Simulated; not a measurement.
Runs of the program on CaMn2P2. The structure is trigonal, space group P-3m1 (No. 164). Conventional cell: a = 3.795 Å, b = 3.795 Å, c = 6.782 Å, α = 90.00°, β = 90.00°, γ = 120.00°. Mn (site symmetry 3m) has 4 P at 2.27 to 2.30 Å as nearest neighbours. Around Ca (site symmetry -3m) lie 6 P at 2.91 Å. P (site symmetry 3m) is surrounded by 4 Mn at 2.27 to 2.30 Å. The cell is a database's computed one.

| task | level | cell | smearing | points for each segment of the path | gap on the mesh (eV) | pressure (GPa) | moment (μB) | relaxed volume (Å³/atom) | largest force (eV/Å) |
| --- | --- | --- | --- | --- | --- | --- | --- | --- | --- |
| band structure | LDA | as given | fermi-dirac 0.05 eV | 14 | none | -9.3 | 3.45 | - | 0.62 |
| relaxation of cell and atoms | revPBE+D4 | relaxed | fermi-dirac 0.05 eV | - | - | 0.0 | 3.72 | 16.26 | - |
| relaxation of cell and atoms | BLYP+D4 | relaxed | fermi-dirac 0.05 eV | - | - | 0.0 | 3.70 | (a) | 0.01 |
| single point | PBE | as given | gaussian 0.015 eV | - | none | (b) | 3.89 | - | 0.05 |

Alike in all rows: potentials or basis built-in PAW; spin collinear, ferromagnetic start; k mesh 8 × 8 × 4; cutoff (eV) 420.

Q: Estimate the missing entries.

A: (a) 16.56; (b) -0.5.

Caveats: only a ferromagnetic start was run, and an antiferromagnetic order may lie lower in energy; the PAW data sets come from PBE, with cores solved anew for the run's functional, which leaves a small shift of forces and pressure (some runs); the plane-wave basis is chosen anew once the cell has moved, so the energies of steps on either side of that aren't comparable (some runs).

A gap of «none» marks a metal or a gap under the smearing width.

Wall-clock times with 5 atoms in the input: PBE single point, 20 s; LDA band structure, 52 s; BLYP+D4 cell relaxation, 72 s; revPBE+D4 cell relaxation, 98 s. They ran on 2 threads of Intel Xeon at 2.5 GHz (Skylake/Cascade Lake). Launch command: `dft run input.yaml --threads 2 --pin off --max-ram 5632MiB --backend cpu --events-out ev --progress --plain --runs-dir out`. Each time covers all that its run computed. The hosts were shared, so the times are rough. The program was a development build.
